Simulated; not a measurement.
# LaMgNi4 (F-43m): a single-point run

Wanted: a converged single-point run for LaMgNi4 (F-43m), and a check of what comes out. The structure is shown as the input types it.

Program: an electronic-structure code. Level of theory: DFT r2SCAN, scalar-relativistic, plane waves, PAW. These are calculated values, not measurements.

3 further runs of the same task are left out: 1 that didn't finish, 2 set aside as unsound or not needed. Runs told in other sessions of the task aren't counted.

### 1 The starting structure

The structure is cubic, space group F-43m (No. 216). The conventional cell has a = 7.080 Å, b = 7.080 Å, c = 7.080 Å, α = 90.00°, β = 90.00°, γ = 90.00°. Around La (site symmetry -43m) lie 12 Ni at 2.94 Å and 4 Mg at 3.07 Å. Mg (site symmetry -43m) is surrounded by 12 Ni at 2.93 Å and 4 La at 3.07 Å. Ni (site symmetry 3m) has 6 Ni at 2.46 to 2.54 Å and 3 Mg at 2.93 Å and 3 La at 2.94 Å in its first shell of neighbours.

As a file:

```
CELL_PARAMETERS angstrom
0.00000 3.54020 3.54020
3.54020 0.00000 3.54020
3.54020 3.54020 0.00000
ATOMIC_POSITIONS crystal
La 0.00000 0.00000 0.00000
Mg 0.75000 0.75000 0.75000
Ni 0.37696 0.86911 0.37696
Ni 0.37696 0.37696 0.37696
Ni 0.37696 0.37696 0.86911
Ni 0.86911 0.37696 0.37696
```

### 2 Input and run

Input file input.yaml:

```yaml
crystal:
  lattice:
    - [0.0, 3.5402041246, 3.5402041246]
    - [3.5402041246, 0.0, 3.5402041246]
    - [3.5402041246, 3.5402041246, 0.0]
  atoms:
    - { symbol: La, position: [0.0, 0.0, 0.0] }
    - { symbol: Mg, position: [0.75, 0.75, 0.75] }
    - { symbol: Ni, position: [0.376962708225, 0.869111875325, 0.376962708225], spin: 0.8 }
    - { symbol: Ni, position: [0.376962708225, 0.376962708225, 0.376962708225], spin: 0.8 }
    - { symbol: Ni, position: [0.376962708225, 0.376962708225, 0.869111875325], spin: 0.8 }
    - { symbol: Ni, position: [0.869111875325, 0.376962708225, 0.376962708225], spin: 0.8 }
basis:
  ecutwfc: 500
  ecutrho_ratio: 4
kpoints:
  mp_grid: { grid: [8, 8, 8] }
hamiltonian:
  xc: r2scan
scf:
  occupations: { method: gaussian, width: 5.0 }
  max_iter: 60
output:
  forces: true
  stress: true
magnetization:
  spin_polarized: true
```

Command:

```console
$ dft run input.yaml --threads 4 --pin off --max-ram 7168MiB --backend cpu --events-out ev --progress --plain --runs-dir out
```

What happens when this is run?

The run converged and reported no error, with warnings (seeded moment not kept, stability check not made). It gives a pressure of 37 GPa, which is large; a structure far from rest gives such values too, whatever the setting.

The suspect setting: scf.occupations.width is 5.0. A smearing this wide moves electrons out of filled levels into empty ones.

To check: set scf.occupations.width to 0.05.

Of two timed runs behind this (inputs of 6 atoms), the shorter took 39 s of wall time and the longer 61 s, on 4 threads of Intel Xeon Platinum 8488C (Sapphire Rapids). The hosts were shared, so the times are rough. The program was a development build.
